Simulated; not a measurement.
## Straining NiHg

These are results of DFT PBEsol, scalar-relativistic, plane waves, PAW, not measurements. Run with 420 eV cutoff, 14×14×14 k-mesh, Gaussian smearing of 0.10 eV, no spin polarisation.

Reference structure (relaxed):

```
CELL_PARAMETERS angstrom
3.08822 0.00000 0.00000
0.00000 3.08822 0.00000
0.00000 0.00000 3.09037
ATOMIC_POSITIONS crystal
Ni 0.50000 0.50000 0.50000
Hg 0.00000 0.00000 0.00000
```

Deformation: biaxial strain in the a-b plane, with the length and tilt of c and the atoms relaxed, all within the symmetry that the strain leaves. Energies are extrapolated to zero smearing.

Spin–orbit coupling is left out, which can shift energies with elements as heavy as these.

```
strain (%)  ΔE (meV/atom) a (Å) b (Å) c (Å)
      -4.0            3.6  2.965  2.965  3.345
      -2.0            0.9  3.026  3.026  3.213
      +0.0            0.0  3.088  3.088  3.090
      +2.0            1.0  3.150  3.150  2.979
      +4.0            5.6  3.212  3.212  2.897
      +6.0           19.8  3.274  3.274  2.840
```

(1) Does one stiffness describe the whole range?

(2) How does the free axis c answer a small strain?

## Answers

(1) No: the innermost pair of points gives (1/V) d²E/dε² = 50 GPa and a cubic fit over all points 71 GPa, so terms beyond the third order count over this range. The innermost energies differ by about a meV/atom, within the error of mesh and smearing, so the first value is uncertain.

(2) Between the innermost points its strain is -1.89 times the applied one.

Wall times with 2 atoms in the input, where recorded: PBEsol single point, 6.8 s; PBEsol cell relaxation (5 runs), 64 s to 2.5 min each. They ran on one thread (processor not recorded). The times give a sense of scale, and aren't a controlled comparison. The program was a development build.
